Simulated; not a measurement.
input.yaml

```yaml
crystal:
  lattice:
    - [0.004834, -7.406321, -0.026033]
    - [7.468191, -0.004834, -0.048267]
    - [-0.053057, 0.028616, 8.096506]
  atoms:
    - { symbol: Hf, position: [0.2018558193, 0.000388909, 0.3149655233] }
    - { symbol: Ge, position: [0.8646521404, 0.9977242597, 0.2155782836] }
    - { symbol: Hf, position: [0.2524860047, 0.5069948529, 0.2849606015] }
    - { symbol: Hf, position: [0.7356115527, 0.5015863878, 0.2801339512] }
    - { symbol: Hf, position: [0.9999270674, 0.3028571723, 0.7073580799] }
    - { symbol: Hf, position: [0.4971422504, 0.2539710074, 0.7239404862] }
    - { symbol: Ge, position: [0.997851375, 0.662582119, 0.7094807169] }
    - { symbol: Hf, position: [0.5031546245, 0.75977827, 0.7286074471] }
    - { symbol: Ge, position: [0.4788684018, 0.496586899, 0.0006983391] }
    - { symbol: Ge, position: [0.0097892986, 0.5052495383, 0.0106156619] }
    - { symbol: Hf, position: [0.5364167771, 0.0106538847, 0.1251696738] }
    - { symbol: Hf, position: [0.9733925756, 0.9658972451, 0.8818155822] }
    - { symbol: Ge, position: [0.2437541786, 0.2230765519, 0.9989196697] }
    - { symbol: Ge, position: [0.7627539559, 0.2627894293, 0.9863312279] }
    - { symbol: Ge, position: [0.2627730284, 0.780617631, 0.0127487792] }
    - { symbol: Ge, position: [0.7381860788, 0.7295418022, 0.0039807486] }
    - { symbol: S, position: [0.2413415855, 0.0204214194, 0.640716856] }
    - { symbol: S, position: [0.7405948899, 0.0184855483, 0.643062686] }
    - { symbol: S, position: [0.2846533848, 0.5048620649, 0.6175758605] }
    - { symbol: S, position: [0.710920889, 0.5024092243, 0.6154543688] }
    - { symbol: S, position: [0.9983231111, 0.2859009877, 0.384056916] }
    - { symbol: S, position: [0.4813039052, 0.2478059575, 0.3670746151] }
    - { symbol: S, position: [0.9963399076, 0.7218337527, 0.3860217336] }
    - { symbol: S, position: [0.4846163078, 0.7652704075, 0.3755009603] }
basis:
  ecutwfc: 420
kpoints:
  mp_grid: { grid: [5, 4, 4] }
hamiltonian:
  xc: pbe
scf:
  occupations: { method: gaussian, width: 0.1 }
  n_extra_bands: 12
output:
  forces: true
  stress: true
  eigenvalues: true
  populations: true
  dos:
    method: { smearing: { sigma: 0.1, scheme: gaussian } }
    projected: true
    de: 0.02
  write_density: true
  write_potential: true
  elf: true
  volumetric_format: npy
```

Command:
```bash
dft run input.yaml --threads 4 --pin off --max-ram 9216MiB --backend cpu --events-out ev --progress --plain --runs-dir out
```

Theory: DFT PBE, scalar-relativistic, plane waves, PAW.

Part of what the program printed, abridged (iterations and final results):

```
SCF iter   1: F=—  HF=-167366.198535 eV  |F-HF|=—  |Δ(HF+E_count)|=         —  Δρ=4.62e-3  dr2=2.07e-1  ethr=1.77e-3  ⟨swp⟩=5.0  Hψ=27470  notcnv=0
SCF iter   2: F=—  HF=-167366.187727 eV  |F-HF|=—  |Δ(HF+E_count)|=   1.08e-2  Δρ=2.74e-3  dr2=7.13e-2  ethr=5.63e-5  ⟨swp⟩=1.8  Hψ=10503  notcnv=0
SCF iter   3: F=—  HF=-167366.185946 eV  |F-HF|=—  |Δ(HF+E_count)|=   1.78e-3  Δρ=7.43e-4  dr2=6.33e-3  ethr=1.94e-5  ⟨swp⟩=2.0  Hψ=14704  notcnv=0
SCF iter   4: F=—  HF=-167366.182513 eV  |F-HF|=—  |Δ(HF+E_count)|=   3.43e-3  Δρ=4.52e-4  dr2=1.98e-3  ethr=1.72e-6  ⟨swp⟩=2.0  Hψ=15655  notcnv=0
SCF iter   5: F=—  HF=-167366.182186 eV  |F-HF|=—  |Δ(HF+E_count)|=   3.27e-4  Δρ=1.44e-4  dr2=2.77e-4  ethr=5.39e-7  ⟨swp⟩=2.0  Hψ=14706  notcnv=0
SCF iter   6: F=—  HF=-167366.182163 eV  |F-HF|=—  |Δ(HF+E_count)|=   2.27e-5  Δρ=7.83e-5  dr2=6.94e-5  ethr=7.53e-8  ⟨swp⟩=2.0  Hψ=15625  notcnv=0
SCF iter   7: F=—  HF=-167366.181714 eV  |F-HF|=—  |Δ(HF+E_count)|=   4.49e-4  Δρ=4.53e-5  dr2=1.84e-5  ethr=1.89e-8  ⟨swp⟩=2.0  Hψ=15713  notcnv=0  defer=34
SCF iter   8: F=—  HF=-167366.181710 eV  |F-HF|=—  |Δ(HF+E_count)|=   3.57e-6  Δρ=1.90e-5  dr2=3.39e-6  ethr=5.01e-9  ⟨swp⟩=2.0  Hψ=15673  notcnv=0  defer=34
SCF iter   9: F=—  HF=-167366.181709 eV  |F-HF|=—  |Δ(HF+E_count)|=   9.80e-7  Δρ=9.57e-6  dr2=9.36e-7  ethr=9.20e-10  ⟨swp⟩=2.0  Hψ=15670  notcnv=0  defer=34
SCF iter  10: F=—  HF=-167366.181709 eV  |F-HF|=—  |Δ(HF+E_count)|=   9.45e-8  Δρ=4.47e-6  dr2=2.37e-7  ethr=2.54e-10  ⟨swp⟩=2.0  Hψ=15794  notcnv=0  defer=34
SCF iter  11: F=-167366.181709 eV  HF=-167366.181709 eV  |F-HF|=6.48e-8  |Δ(HF+E_count)|=   1.13e-8  Δρ=1.75e-6  dr2=3.64e-8  ethr=2.72e-11  ⟨swp⟩=12.0  Hψ=64773  notcnv=0
SCF 1 converged in 11 iterations: F = -167366.181709 eV  dr2 = 3.64e-8
SCF converged after 11 iterations
Free energy (F): -167366.181709 eV
Harris-Foulkes:  -167366.181709 eV  (|F-HF|=6.48e-8)
Internal energy: -167366.155782 eV  (E = F + TS)
E sigma→0 (E₀):  -167366.168746 eV
Entropy (-TS):   -0.025927 eV (-1.080 meV/atom)
Fermi energy:    14.504523 eV
--- Per-component energies (eV) ---
  E_band       = -1153.921660
  E_kinetic    = 5131.665027
  E_local      = -68633.494387  (includes V_loc(G=0)·N_el)
  E_nonlocal   = -6390.953058
  E_hartree    = 31604.142673
  E_xc         = -3786.802671
  E_vxc        = -3354.254111  (∫ρ·V_xc dr)
  E_paw        = -76361.323277  (= ΣΔE_a)
  E_vpaw       = 8884.827662  (= ΣTr[D̂ρ^β])
  E_aug_tail   = 0.002481  (compensation charges beyond the density's cutoff)
  E_ewald      = -48929.392571
  E_smearing   = -0.025927  (= −TS)
--- Forces (eV/Å), atoms counted from 1 ---
  atom   1  Hf    -0.11373898    -0.01728940    -0.10151549
  atom   2  Ge    -0.00023705     0.08327041    -0.12055494
  atom   3  Hf     0.01452636     0.08330337    -0.14386267
  atom   4  Hf     0.03401645     0.01959223    -0.10338019
  atom   5  Hf    -0.24061591    -0.00842360     0.11348861
  atom   6  Hf    -0.10372160    -0.02566713     0.13608249
  atom   7  Ge     0.08922863    -0.03981012     0.10026961
  atom   8  Hf     0.17521477     0.06930329     0.09247544
  atom   9  Ge     0.01947427     0.00187062     0.00097871
  atom  10  Ge    -0.05360252    -0.03288418     0.08447994
  atom  11  Hf     0.12211734    -0.08438562    -0.21210057
  atom  12  Hf     0.19570239    -0.04823127     0.08830537
  atom  13  Ge    -0.02046077     0.08945369     0.04881096
  atom  14  Ge    -0.03880699    -0.00679939     0.00333504
  atom  15  Ge    -0.05475523    -0.02709602     0.10298353
  atom  16  Ge    -0.02309556    -0.01853625     0.06846763
  atom  17  S      0.03179251    -0.00461751    -0.01527558
  atom  18  S     -0.00760891    -0.01694089    -0.04019247
  atom  19  S      0.03442184     0.04249194    -0.04597674
  atom  20  S     -0.03487625    -0.00175614    -0.07841058
  atom  21  S     -0.03109441    -0.04279747     0.01146453
  atom  22  S      0.00726671    -0.04761936     0.02881984
  atom  23  S      0.02410554    -0.04196140    -0.00924253
  atom  24  S     -0.02526391     0.07552325    -0.00943357
--- Stress (GPa, compression-positive) ---
        0.729918      -0.041372      -0.029008
       -0.041372      -0.189059       0.006053
       -0.029008       0.006053      -0.502964
  P = ⅓ Tr σ = 0.0126 GPa (0.126 kbar)
--- Band table (eV; the first three rows and the last of 42) ---
  k-point 0: bands = ["-48.6209", "-48.5764", "-48.2512", "-48.1773", "-48.1662", "-48.0493", "-47.7128", "-47.6530", "-17.3004", "-17.2697", "-17.2559", "-17.2051", "-17.1713", "-17.1643", "-16.9551", "-16.9399", "-16.9298", "-16.9119", "-16.8689", "-16.8489", "-16.8299", "-16.8203", "-16.8196", "-16.8069", "-16.7969", "-16.7384", "-16.5126", "-16.4416", "-16.4141", "-16.3888", "-16.2699", "-16.2002", "-10.5118", "-10.4993", "-10.4150", "-10.3782", "-10.3625", "-10.1076", "-10.0770", "-10.0178", "-9.9959", "-9.9900", "-9.9756", "-9.9379", "-9.9313", "-9.9223", "-9.8528", "-9.8432", "-9.8333", "-9.7849", "-9.7748", "-9.7313", "-9.6719", "-9.6583", "-9.6287", "-9.6184", "-9.6100", "-9.5990",  ...
  k-point 1: bands = ["-48.6209", "-48.5764", "-48.2512", "-48.1773", "-48.1662", "-48.0493", "-47.7128", "-47.6530", "-17.3004", "-17.2697", "-17.2559", "-17.2052", "-17.1707", "-17.1648", "-16.9550", "-16.9400", "-16.9297", "-16.9120", "-16.8690", "-16.8488", "-16.8300", "-16.8203", "-16.8184", "-16.8079", "-16.7968", "-16.7384", "-16.5125", "-16.4415", "-16.4142", "-16.3888", "-16.2700", "-16.2002", "-10.5118", "-10.4993", "-10.4150", "-10.3782", "-10.3625", "-10.1076", "-10.0770", "-10.0178", "-9.9959", "-9.9900", "-9.9756", "-9.9379", "-9.9313", "-9.9223", "-9.8528", "-9.8432", "-9.8333", "-9.7849", "-9.7748", "-9.7313", "-9.6719", "-9.6583", "-9.6287", "-9.6184", "-9.6100", "-9.5990",  ...
  k-point 2: bands = ["-48.6209", "-48.5764", "-48.2512", "-48.1773", "-48.1662", "-48.0493", "-47.7128", "-47.6530", "-17.3004", "-17.2697", "-17.2559", "-17.2052", "-17.1700", "-17.1654", "-16.9549", "-16.9401", "-16.9297", "-16.9120", "-16.8691", "-16.8487", "-16.8302", "-16.8204", "-16.8170", "-16.8092", "-16.7967", "-16.7385", "-16.5125", "-16.4414", "-16.4143", "-16.3888", "-16.2700", "-16.2002", "-10.5118", "-10.4993", "-10.4150", "-10.3782", "-10.3625", "-10.1076", "-10.0770", "-10.0178", "-9.9959", "-9.9900", "-9.9756", "-9.9379", "-9.9313", "-9.9223", "-9.8528", "-9.8432", "-9.8333", "-9.7849", "-9.7748", "-9.7313", "-9.6719", "-9.6583", "-9.6287", "-9.6184", "-9.6100", "-9.5990",  ...
  k-point 41: bands = ["-48.6209", "-48.5764", "-48.2512", "-48.1773", "-48.1662", "-48.0493", "-47.7128", "-47.6530", "-17.2979", "-17.2691", "-17.2503", "-17.2050", "-17.1706", "-17.1647", "-16.9434", "-16.9331", "-16.9297", "-16.9068", "-16.8694", "-16.8538", "-16.8326", "-16.8283", "-16.8212", "-16.8112", "-16.8069", "-16.7385", "-16.5126", "-16.4419", "-16.4118", "-16.3883", "-16.2742", "-16.2015", "-10.5118", "-10.4993", "-10.4150", "-10.3781", "-10.3625", "-10.1076", "-10.0765", "-10.0178", "-9.9958", "-9.9898", "-9.9760", "-9.9387", "-9.9312", "-9.9221", "-9.8529", "-9.8430", "-9.8330", "-9.7849", "-9.7742", "-9.7312", "-9.6718", "-9.6582", "-9.6287", "-9.6180", "-9.6109", "-9.5966", ...
--- Löwdin populations: 24 sites ---
  site symbol q [e]
     0     Hf     25.5068
     1     Ge     13.9991
     2     Hf     25.4634
     3     Hf     25.3807
     4     Hf     25.5592
     5     Hf     25.4704
     6     Ge     13.8234
     7     Hf     25.3860
     8     Ge     14.1096
     9     Ge     14.0427
    10     Hf     25.6016
    11     Hf     25.6395
    12     Ge     14.3170
    13     Ge     14.2767
    14     Ge     14.3277
    15     Ge     14.2401
    16      S      6.2770
    17      S      6.2926
    18      S      6.1750
    19      S      6.1664
    20      S      6.2146
    21      S      6.2718
    22      S      6.1986
    23      S      6.2810
  spilling = 0.002661 (of n_electrons = 368.000000)
```

Self-consistency was reached.

The run took 2 min on 4 threads of Intel(R) Xeon(R) Platinum 8559C (Emerald Rapids) (shared host), peak memory 4 GiB.

Spin–orbit coupling is left out, which can shift energies with elements as heavy as these.